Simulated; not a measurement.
**Two states of GdB$_{2}$Rh$_{3}$**

```yaml
crystal:
  lattice:
    - [5.40729, 0.00000, 0.00000]
    - [-2.70365, 4.68286, 0.00000]
    - [0.00000, 0.00000, 3.11447]
  atoms:
    - { symbol: B, position: [0.33330, 0.66670, 0.00000] }
    - { symbol: B, position: [0.66660, 0.33330, 0.00000] }
    - { symbol: Gd, position: [0.00000, 0.00000, 0.00000] }
    - { symbol: Rh, position: [0.50000, 0.00000, 0.50000] }
    - { symbol: Rh, position: [0.50000, 0.50000, 0.50000] }
    - { symbol: Rh, position: [0.00000, 0.50000, 0.50000] }
```

Single point with PBE. Cutoff 420 eV, PAW datasets, 5×5×8 Γ-centred k mesh, fermi-dirac filling (width 0.1 eV).

State A: no moments (no spin polarisation). State B: Gd3 up (collinear spin).

Problem. Compare the two self-consistent states.

Solution. State B is lower by 1258.7 meV an atom at zero smearing; in free energy at this smearing B lies -1194.0 meV an atom from A.

| state | free energy (meV/atom) | largest moment in a small sphere (μB) | net moment (μB/cell) | gap on mesh (eV) | pressure (GPa) | largest force (eV/Å) |
| --- | --- | --- | --- | --- | --- | --- |
| A | 1194.0 | 0.00 | 0.00 | metal | 2.2 | 0.00 |
| B | 0.0 | 6.99 | 7.04 | metal | 3.6 | 0.00 |

Origin: a database entry at a rescaled volume. Caveats: f shells without a U or exact exchange are poorly placed; open f shell without moments.

Time and hardware: of two timed runs behind this (inputs of 6 atoms), the shorter took 74 s of wall time and the longer 1.9 min, on one thread (processor not recorded). The program was a development build.
